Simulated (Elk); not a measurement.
# Fe L3-edge absorption of FeO

```xyz
2
Lattice="1.5177 0.8762 2.5158 -1.5177 0.8762 2.5158 0.0000 -1.7525 2.5158" Properties=species:S:1:pos:R:3 pbc="T T T"
Fe    0.0000    0.0000    0.0000
O     0.0000    0.0000    3.7737
```

Atom numbers follow the list: Fe1, O2.

The structure is an experimental refinement, used without relaxation.

Semilocal functionals without U often leave such compounds metallic or with too small a gap, and the real magnetic order may differ.

Runs of this kind can end on a higher state of the open shell or of the magnetic order, so this needn't be the ground state of the method.

Theory: DFT, PBE, all-electron APW+lo, Dirac cores, scalar-relativistic bands with second-variational spin-orbit coupling (Elk 11.2.3 with local patches).

The runs use a Γ-centred 13×13×13 k mesh, Fermi–Dirac smearing of 0.272 eV, R·Kmax = 8 on the mean sphere radius, lmax = 10, spin-polarised from start moments Fe1 up, magnetisation along z, ending with a spin moment of 3.87 μB in the cell; no run of a second program bears this one out, and levels, gaps and moments can depend on Elk's basis and start; second-variational spin–orbit splittings of p shells run somewhat low.

The Fe 2p shell is put among the bands by a local orbital, and Im ε is summed over dipole transitions between independent particles: no core hole and no many-body shifts, Lorentzian width 0.27 eV, then smoothed by a Gaussian of σ = 0.45 eV. The mean is that of the xx, yy and zz components. Energies count from the threshold (the core level to the lowest empty state), 687 eV on the Kohn–Sham scale; measured edges lie higher. Transitions from the deeper spin–orbit partner start 12.8 eV higher and lie outside the range shown. Heights depend on the basis, and the smearing of the occupations adds weight just under the threshold. Peak positions grow less certain, by 1 to 2 eV, past some 12 eV over an onset, and fine ripples come from the finite k mesh.

Intensity scaled to 100 at the maximum of the mean:

```tsv
E − threshold (eV)	mean	E ∥ x	E ∥ y	E ∥ z
-1.5	5	5	5	4
-0.5	20	21	21	18
0.5	78	78	78	78
1.5	95	92	92	100
2.5	55	56	56	53
3.5	20	21	21	20
4.5	6	6	6	6
5.5	4	4	4	4
6.5	4	4	4	4
7.4	4	4	4	4
8.4	4	4	4	4
9.4	7	7	7	7
10.4	11	11	11	11
11.4	13	13	13	13
```

List the distinct peaks of the mean spectrum (prominence of 5 units or more within this range), on the full energy grid.

1.2 eV (100).

Run time: the Elk run behind this (2 atoms in its input) took 18 min of wall time on one thread (processor not recorded).
